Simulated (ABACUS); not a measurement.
The system is TlBr.

```xyz
2
Lattice="0.0000 3.3420 3.3420 3.3420 0.0000 3.3420 3.3420 3.3420 0.0000" Properties=species:S:1:pos:R:3 pbc="T T T"
Tl    0.0000    0.0000    0.0000
Br    3.3420    3.3420    3.3420
```

The cell comes from a database or a generator and needn't be the stable form of this composition.

```yaml
Program: ABACUS 3.10.1
Task: single point
Functional: PBE
Potentials_or_basis: PseudoDojo NC SR 0.4.1 PBE standard
Cutoff: 830 eV
Density_cutoff: 3320 eV
Basis: plane waves
k_mesh: 7 × 7 × 7
Occupations: fermi-dirac, width 0.05 eV
Spin: no spin polarisation
```

On this cell: pressure 0.7 GPa; largest force zero by symmetry; band gap on the k mesh 2.44 eV, direct.

The same run follows on a disturbed copy (atoms moved at random, drawn with an rms of 0.05 Å):

```
CELL_PARAMETERS angstrom
0.00000 3.34204 3.34204
3.34204 0.00000 3.34204
3.34204 3.34204 0.00000
ATOMIC_POSITIONS crystal
Tl 0.00251 0.00106 0.99407
Br 0.48750 0.50666 0.49546
```

Q: What does the disturbed cell give?

A: The energy moves by +0.6 meV/atom; pressure 0.7 GPa; largest force 0.038 eV/Å; band gap on the k mesh 2.44 eV, direct.

Forces on the atoms (eV/Å):
```
Tl   0.015 -0.029 -0.020
Br  -0.015  0.029  0.020
```

Caveats: spin-orbit coupling is left out, which as a rule narrows the gap of such compounds by several tenths of an eV; an odd mesh through Γ misses points on the zone boundary, where band edges often lie.

Time and hardware: of two timed runs behind this (PBE single point; inputs of 2 atoms), the shorter took 3.9 s of wall time and the longer 28 s, on 4 MPI ranks of Intel Xeon 6975P-C (Granite Rapids). Launch command: `OMP_NUM_THREADS=1 mpirun -np 4 abacus > log`. The hosts were shared with other jobs.
